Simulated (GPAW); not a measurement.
Runs of GPAW 26.7.0 on MnAu. It takes space group Pm-3m (No. 221, cubic). The conventional cell has a = 3.208 Å, b = 3.208 Å, c = 3.208 Å, α = 90.00°, β = 90.00°, γ = 90.00°. Around Au (site symmetry m-3m) lie 8 Mn at 2.78 Å. Around Mn (site symmetry m-3m) lie 8 Au at 2.78 Å. The cell comes from a database or a generator and needn't be the stable form of this composition.

```tsv
cell	target pressure	gap on the mesh (eV)	pressure (GPa)	moment (μB)
relaxed	-	none	0.0	3.92
relaxed to 10 GPa	10 GPa	none	10.0	3.84
relaxed to 20 GPa	20 GPa	none	20.0	(b)
relaxed to 2 GPa	2 GPa	none	1.9	(a)
relaxed to 5 GPa	5 GPa	none	4.8	3.87
```

Alike in all rows: task relaxation of cell and atoms; level PBEsol; potentials or basis PAW data sets generated in the run's folder for this functional, pw; spin collinear, ferromagnetic start; k mesh 8 × 8 × 8; cutoff (eV) 600; smearing fermi-dirac 0.05 eV.

**Question.** Fill in the values left out.

**Answer.** (a) 3.89; (b) 3.79.

Caveats: with these Cu and Au data sets, volumes or pressures lay over 1.5 % or 2 GPa off other programs in two to four cells of ten; each step starts from the last one's moments, so a moment once lost doesn't come back; the real-space grid changes only in steps as the cell moves.

A k mesh can miss the band edges, and the runs leave out spin-orbit coupling on Au.

A gap of «none» marks a metal or a gap under the smearing width.

Run times: 5 timed runs behind this (PBEsol cell relaxation; inputs of 2 atoms) took 2.1 to 2.7 min of wall time each (median 2.2 min), on one thread of Arm Neoverse V2. The hosts were shared, so the times are rough.
